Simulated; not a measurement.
**Al₃Ni₂ films: biaxial stress and wafer bow**

Plane-wave DFT, PBE, scalar-relativistic PAW potentials, cutoff 420 eV, no spin-orbit coupling; no spin polarisation. Al₃Ni₂ in space group P-3m1, strained equally along a and b of the conventional cell, with c and the atoms relaxed within the symmetry (a film with c along the normal). Stress is the in-plane mean, tension positive.

```csv
strain (%),stress (GPa),E − E(0) (meV/atom)
-3.0,-10.11,25.6
-2.0,-6.61,11.2
-1.0,-3.22,2.8
+0.0,-0.02,0.0
+1.0,2.94,2.6
+2.0,5.65,10.1
+3.0,?,22.3
```

**Question.** Fit the stress, get the biaxial modulus and predict the missing row.

**Answer.** A parabola through the given rows is σ = -0.04 + 3.060 ε -0.1012 ε² GPa (ε in %), so M = dσ/dε = 306 GPa at zero. It predicts 8.23 GPa at +3.0 %; the run gave 8.13 GPa. The miss is 0.10 GPa, so the fit holds even one step beyond its range. The negative square term means that the film is stiffer in compression than in tension. The energies check it: E/V = Mε² at small strain, and a cubic fit with V = 13.89 Å³/atom gives M = 307 GPa, in agreement.

**Question.** How much does a 20 nm film at +0.5 % strain bow a 300 mm Si(001) wafer 775 μm thick?

**Answer.** The fit, without its small constant, gives σ = 1.50 GPa. Stoney's formula, κ = 6σt_f/(M_s t_s²) with M_s = 180.5 GPa for Si(001) (literature), gives |κ| = 1.66×10⁻³ m⁻¹ and a bow κr²/2 = 18.7 μm at r = 150 mm, with the film side concave (tension pulls the edges up). This assumes a single-crystal or fully textured, unrelaxed film at 0 K.

The cell has no gap in any row, so the stresses hang on mesh and smearing.

Cost: about 3.8 core-minutes for the runs cited, on Intel Xeon Platinum 8488C (Sapphire Rapids) (shared hosts).

Al₃Ni₂ resists in-plane strain strongly, and at each strain magnitude compression costs more stress and energy than tension. At 3 % the stresses are -10.11 and 8.13 GPa. This is ordinary bond anharmonicity: short-range repulsion steepens as atoms are pushed together, while the attraction weakens as they are pulled apart. The high modulus of 306 GPa probably reflects Ni 3d–Al sp hybridisation, which adds a directional, partly covalent component to the metallic bonding. The structure is a vacancy-ordered derivative of the CsCl type, with the vacancy layers normal to c, so biaxial strain loads the filled layers along their planes. Because c is free to relax, the modulus already includes the Poisson response and is the appropriate one for a film with a free surface.

The threefold axis makes the in-plane stress isotropic, which supports a bowl-shaped rather than a saddle-shaped bow. The calculation gives the stress for a chosen strain, but not the strain that deposition and thermal mismatch would leave in a real film.
